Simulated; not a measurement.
Crystal: TlCrTe2.

```
CELL_PARAMETERS angstrom
4.10983 0.00000 0.00000
-2.05492 3.55922 0.00000
0.00000 0.00000 7.94888
ATOMIC_POSITIONS crystal
Tl 0.00000 0.00000 0.00000
Te 0.33333 0.66667 0.31670
Te 0.66667 0.33333 0.68330
Cr 0.00000 0.00000 0.50000
```

The cell comes from a database or a generator and needn't be the stable form of this composition.

Alike in all runs: program unnamed; functional PBE; potentials or basis built-in PAW; cutoff 420 eV (not typed: the program's choice for these potentials); k mesh 6 × 6 × 3; occupations fermi-dirac, width 0.05 eV.

Starts and where they ended:

```tsv
start	free energy over the lowest (meV/atom)	net moment (μB)	site or absolute moments (μB)	gap
collinear spin, ferromagnetic start of up to 0.8 μB; fixed moment 0.8	245.8	0.80	Tl -0.02; Te -0.05; Cr +0.95	-
collinear spin, ferromagnetic start of up to 4.5 μB; fixed moment 4.5	205.1	4.50	Tl +0.11; Te +0.11; Cr +3.46	-
collinear spin, ferromagnetic start of up to 2.2 μB; fixed moment 2.2	85.1	2.20	Tl -0.08; Te -0.18; Cr +2.73	-
collinear spin, ferromagnetic start of up to 3 μB; fixed moment 3	0.0	3.00	Tl -0.02; Te -0.12; Cr +3.09	-
collinear spin, program default start; fixed moment 0	355.2	0.00	-	-
collinear spin, ferromagnetic start of up to 6 μB; fixed moment 6	623.7	6.00	Tl +0.24; Te +0.33; Cr +3.82	-
collinear spin, ferromagnetic start of up to 1.5 μB; fixed moment 1.5	202.8	1.50	Tl -0.08; Te -0.18; Cr +2.12	-
collinear spin, ferromagnetic start of up to 3.8 μB; fixed moment 3.8	74.0	3.80	Tl +0.05; Te +0.00; Cr +3.28	-
```

All polarised runs hold their moment fixed, so the table maps the energy against it. A still lower state may exist.

Caveats: the total moment is fixed, so each spin has its own Fermi level; a cell with one magnetic atom can't hold antiferromagnetic order, which such compounds often take (some runs).

Timing: 8 timed runs behind this (PBE single point; inputs of 4 atoms) took 3.9 to 11 s of wall time each (median 8.1 s), on 2 threads of Arm Neoverse V1. Launch command: `dft run input.yaml --threads 2 --pin off --max-ram 5632MiB --backend cpu --events-out ev --progress --plain --runs-dir out`. The hosts were shared, and the program was a development build.
